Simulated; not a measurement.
# LiBr: energy against volume in PBE, exact exchange and the RPA

The task here is to estimate one member of a computed series from the others.

The runs shown are made with an electronic-structure code. PBE orbitals, norm-conserving pseudopotentials, plane waves. Calculated at 0 K for a non-magnetic cell.

**The cell**

The cell was relaxed beforehand with r2SCAN; volume changes: +0 %, -5 %, +5 %, -10 %, +10 %.

Space group P6_3mc (No. 186), hexagonal; a = 4.157 Å, c = 6.689 Å in the conventional setting, 25.03 Å³ an atom. Near Li stand 4 Br at 2.53–2.54 Å; near Br stand 4 Li at 2.53–2.54 Å.

Structure file:

```
CELL_PARAMETERS angstrom
4.15695 0.00000 0.00000
-2.07847 3.60002 0.00000
0.00000 0.00000 6.68918
ATOMIC_POSITIONS crystal
Li 0.66667 0.33333 0.87719
Li 0.33333 0.66667 0.37719
Br 0.66667 0.33333 0.49780
Br 0.33333 0.66667 0.99780
```

The first run:

Contents of input.yaml:

```yaml
crystal:
  lattice:
    - [4.1569453501, 0.0, 0.0]
    - [-2.0784726751, 3.6000202753, 0.0]
    - [0.0, 0.0, 6.6891840701]
  atoms:
    - { symbol: Li, position: [0.6666666667, 0.3333333333, 0.8771944138] }
    - { symbol: Li, position: [0.3333333333, 0.6666666667, 0.3771944138] }
    - { symbol: Br, position: [0.6666666667, 0.3333333333, 0.4978035862] }
    - { symbol: Br, position: [0.3333333333, 0.6666666667, 0.9978035862] }
kpoints:
  mp_grid: { grid: [6, 6, 2] }
hamiltonian:
  xc: pbe
  pseudopotentials: { kind: nc }
scf:
  occupations: { method: fixed }
output:
  rpa_energy:
    ecut_chi_ladder: [129, 144, 160, 178, 195]
    long_wavelength: optical_limit
basis:
  ecutwfc: 1034.032677
```

Among the steps run: The unscaled cell; Volume -5 %; Volume +5 %; Volume -10 %; Volume +10 %.

One of the session's tables, all rows but one given; the rest of the session is left out.

It belongs to the step «The three curves». Energies in meV/atom from the unscaled cell:

```
volume (Å³/atom)   PBE  exact exchange  EXX+RPA  RPA correlation
          22.523  28.1            56.8     11.6            -45.2
          23.775   8.6            21.8      1.0            -20.7
          25.026   0.0             0.0      0.0              0.0
          26.277     ?               ?        ?                ?
          27.529   6.3           -14.6     20.9             35.4
```

Estimate the missing values for volume (Å³/atom) = 26.277.

Worked estimate for «PBE». A straight line through the neighbours (25.026, 0.0) and (27.529, 6.3) gives 0.0 + (6.3 − 0.0) × (26.277 − 25.026) / (27.529 − 25.026) = 3.1; a parabola fitted to 3 rows on both sides gives -0.8.

As computed: PBE: -0.1; exact exchange: -11.4; EXX+RPA: 5.6; RPA correlation: 17.0. In «PBE» the line misses by +3.2 and the parabola by -0.7.

To keep in mind: Warnings in the runs' records: slots ram shed.

Time and hardware: 5 timed runs behind this (inputs of 4 atoms) needed 7.2 to 12 min of wall time each (median 10 min), on one NVIDIA H100 GPU, with 2 threads of AMD EPYC 7R13 (Zen 3). The hosts were shared with other jobs. The program was a development build.
